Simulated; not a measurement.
**Step by step: ThSi2, 15 steps of 2.0 fs from 800 K**

The calculation used DFT, r2SCAN, all-electron LAPW, scalar-relativistic.

Command: `dft run input.yaml --threads 2 --pin off --max-ram 6144MiB --backend cpu --events-out ev --progress --plain --runs-dir out` The run took 7 min on 2 threads of Intel(R) Xeon(R) Platinum 8488C (Sapphire Rapids), with other jobs on the host, peak memory 0.66 GiB.

```yaml
crystal:
  lattice:
    - [3.985, 0.0, 0.0]
    - [-1.9925, 3.4511112341, 0.0]
    - [0.0, 0.0, 4.22]
  atoms:
    - { symbol: Th, position: [0.0, 0.0, 0.0] }
    - { symbol: Si, position: [0.3333333333, 0.6666666667, 0.5] }
    - { symbol: Si, position: [0.6666666667, 0.3333333333, 0.5] }
kpoints:
  mp_grid: { grid: [6, 6, 5] }
scf:
  occupations: { method: fermi_dirac, width: 0.08 }
hamiltonian:
  xc: r2scan
  pseudopotentials: { kind: all_electron, lapw: { basis_error: 0.001 } }
output:
  forces: true
  stress: true
md:
  timestep: 2.0
  n_steps: 15
  ensemble: nvt_langevin
  temperature: 800
  initial_velocities: maxwell_boltzmann
  seed: 849467
```

Spin–orbit coupling is left out, though it moves levels of the heavy atoms by tenths of an eV or more.

The cell comes from COD entry 4124656, which wasn't checked; take it as a given geometry.

Each frame lists Cartesian positions (Å) and forces (eV/Å). Free energies count from the first step, -735183.2897 eV.

Step 0 (t = 0.0 fs): E = 0.0 meV, T = 533 K

```
Th    0.0000    0.0000    0.0000     0.000   0.000   0.000
Si    0.0000    2.3007    2.1100     0.000   0.000   0.000
Si    1.9925    1.1504    2.1100     0.000   0.000   0.000
```

Step 1 (t = 2.0 fs): E = +2.6 meV, T = 493 K

```
Th    0.0012    0.0021   -0.0022    -0.032  -0.034   0.129
Si    0.0016    2.3033    2.1244    -0.109  -0.126  -0.079
Si    1.9823    1.1399    2.1130     0.141   0.160  -0.050
```

Step 2 (t = 4.0 fs): E = +9.8 meV, T = 339 K

```
Th    0.0017    0.0052   -0.0043    -0.046  -0.067   0.241
Si    0.0066    2.3061    2.1361    -0.233  -0.235  -0.145
Si    1.9742    1.1312    2.1160     0.279   0.302  -0.096
```

Step 3 (t = 6.0 fs): E = +20.4 meV, T = 423 K

```
Th    0.0018    0.0084   -0.0068    -0.056  -0.094   0.360
Si    0.0112    2.3095    2.1469    -0.339  -0.331  -0.213
Si    1.9671    1.1245    2.1203     0.395   0.424  -0.147
```

Step 4 (t = 8.0 fs): E = +34.0 meV, T = 401 K

```
Th    0.0015    0.0122   -0.0094    -0.058  -0.115   0.491
Si    0.0159    2.3138    2.1587    -0.427  -0.421  -0.286
Si    1.9616    1.1194    2.1254     0.485   0.537  -0.205
```

Step 5 (t = 10.0 fs): E = +52.0 meV, T = 478 K

```
Th    0.0010    0.0158   -0.0114    -0.059  -0.132   0.625
Si    0.0213    2.3189    2.1721    -0.518  -0.523  -0.363
Si    1.9561    1.1144    2.1307     0.577   0.655  -0.262
```

Step 6 (t = 12.0 fs): E = +74.2 meV, T = 447 K

```
Th    0.0016    0.0193   -0.0132    -0.068  -0.150   0.766
Si    0.0263    2.3239    2.1868    -0.598  -0.622  -0.444
Si    1.9502    1.1094    2.1362     0.666   0.772  -0.322
```

Step 7 (t = 14.0 fs): E = +93.9 meV, T = 322 K

```
Th    0.0026    0.0232   -0.0153    -0.082  -0.173   0.890
Si    0.0296    2.3263    2.1992    -0.656  -0.669  -0.514
Si    1.9453    1.1060    2.1405     0.738   0.842  -0.376
```

Step 8 (t = 16.0 fs): E = +108.4 meV, T = 255 K

```
Th    0.0031    0.0271   -0.0175    -0.100  -0.199   0.991
Si    0.0308    2.3256    2.2092    -0.707  -0.642  -0.573
Si    1.9401    1.1052    2.1433     0.807   0.841  -0.419
```

Step 9 (t = 18.0 fs): E = +120.4 meV, T = 164 K

```
Th    0.0036    0.0302   -0.0194    -0.118  -0.217   1.077
Si    0.0315    2.3249    2.2182    -0.754  -0.596  -0.623
Si    1.9352    1.1062    2.1450     0.872   0.813  -0.453
```

Step 10 (t = 20.0 fs): E = +130.1 meV, T = 206 K

```
Th    0.0041    0.0328   -0.0213    -0.129  -0.225   1.150
Si    0.0318    2.3255    2.2272    -0.785  -0.555  -0.671
Si    1.9321    1.1088    2.1446     0.914   0.780  -0.479
```

Step 11 (t = 22.0 fs): E = +137.4 meV, T = 254 K

```
Th    0.0047    0.0358   -0.0238    -0.138  -0.230   1.220
Si    0.0316    2.3261    2.2364    -0.806  -0.492  -0.720
Si    1.9303    1.1136    2.1424     0.944   0.722  -0.500
```

Step 12 (t = 24.0 fs): E = +141.3 meV, T = 178 K

```
Th    0.0051    0.0390   -0.0261    -0.146  -0.239   1.278
Si    0.0304    2.3251    2.2440    -0.818  -0.402  -0.762
Si    1.9292    1.1191    2.1402     0.963   0.641  -0.516
```

Step 13 (t = 26.0 fs): E = +139.3 meV, T = 336 K

```
Th    0.0043    0.0424   -0.0276    -0.147  -0.247   1.319
Si    0.0269    2.3229    2.2509    -0.801  -0.283  -0.797
Si    1.9297    1.1268    2.1372     0.949   0.530  -0.522
```

Step 14 (t = 28.0 fs): E = +132.4 meV, T = 326 K

```
Th    0.0032    0.0460   -0.0290    -0.149  -0.255   1.333
Si    0.0209    2.3202    2.2572    -0.746  -0.155  -0.823
Si    1.9318    1.1357    2.1307     0.895   0.411  -0.510
```

Step 15 (t = 30.0 fs): E = +122.0 meV, T = 358 K

```
Th    0.0032    0.0489   -0.0298    -0.161  -0.262   1.308
Si    0.0131    2.3167    2.2617    -0.659  -0.026  -0.835
Si    1.9342    1.1447    2.1207     0.820   0.288  -0.473
```

Problem. What is the mean temperature over the last 8 frames?

Solution. 260 K; so short a run of so small a cell isn't equilibrated.
